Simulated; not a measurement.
## TlF: strain and displacement

```xyz
2
Lattice="-1.8855 1.8855 3.0575 1.8855 -1.8855 3.0575 1.8855 1.8855 -3.0575" Properties=species:S:1:pos:R:3 pbc="T T T"
Tl    0.0000    0.0000    0.0000
F     0.0000    0.0000    3.0575
```

Atoms are numbered in the order listed.

The cell is COD entry 1542071, as deposited and not checked against the literature; nothing was relaxed.

No spin–orbit coupling, which matters for the heavy atoms here.

Method: DFT, LDA, all-electron PAW with datasets made for the crystal, scalar-relativistic.

Numerical set-up: a Γ-centred 10×10×10 k mesh, Fermi–Dirac smearing of 0.02 eV, cutoff 260 eV (chosen by the program for this cell), no spin polarisation.

The unchanged cell is at -2.24 GPa.

x, y and z are the Cartesian axes of the cell as listed; fractional coordinates follow a strain, and an engineering shear is twice the off-diagonal strain component.

Vzz stands for the principal value of largest size of the field-gradient tensor, whatever its axis.

No spin–orbit coupling: at heavy atoms the gradients can be off by tens of per cent for that reason.

With this change (equal xy, yz and zx engineering shear strains of -2 %), what becomes of the energy and stress and field gradients and gap?

Energy change under 1 meV/atom; stress change (xx, yy, zz, yz, xz, xy) 0.04, 0.04, 0.01, 0.09, 0.09, 0.53 GPa, compression positive; Vzz in 10²¹ V/m²: Tl1 15.64 → 15.69 (η = 0.31), F2 -0.21 → -0.24 (η = 0.17); gap on the k mesh 1.82 → 1.77 eV.

With this change (equal xy, yz and zx engineering shear strains of -1 %), what becomes of the energy and stress and field gradients and gap?

Energy change under 1 meV/atom; stress change (xx, yy, zz, yz, xz, xy) 0.01, 0.01, 0.00, 0.05, 0.05, 0.26 GPa, compression positive; Vzz in 10²¹ V/m²: Tl1 15.64 → 15.65 (η = 0.16), F2 -0.21 → -0.22 (η = 0.07); gap on the k mesh 1.82 → 1.80 eV.

With this change (equal xy, yz and zx engineering shear strains of +1 %), what becomes of the energy and stress and field gradients and gap?

Energy change under 1 meV/atom; stress change (xx, yy, zz, yz, xz, xy) 0.01, 0.01, 0.00, -0.05, -0.05, -0.26 GPa, compression positive; Vzz in 10²¹ V/m²: Tl1 15.64 → 15.65 (η = 0.16), F2 -0.21 → -0.22 (η = 0.02); gap on the k mesh 1.82 → 1.80 eV.

With equal xy, yz and zx engineering shear strains of +2 %: energy change under 1 meV/atom; stress change (xx, yy, zz, yz, xz, xy) 0.04, 0.04, 0.01, -0.10, -0.10, -0.53 GPa, compression positive; Vzz in 10²¹ V/m²: Tl1 15.64 → 15.69 (η = 0.31), F2 -0.21 → -0.24 (η = 0.00); gap on the k mesh 1.82 → 1.77 eV.

Run times: 5 timed runs behind this (inputs of 2 atoms) took 15 to 22 s of wall time each (median 21 s), on one thread of Arm Neoverse V2 or Intel Xeon Platinum 8488C (Sapphire Rapids). Launch command: `dft run input.yaml --threads 1 --pin off --max-ram 3072MiB --backend cpu --events-out ev --progress --plain --runs-dir out`. The hosts were shared with other jobs. The program was a development build.
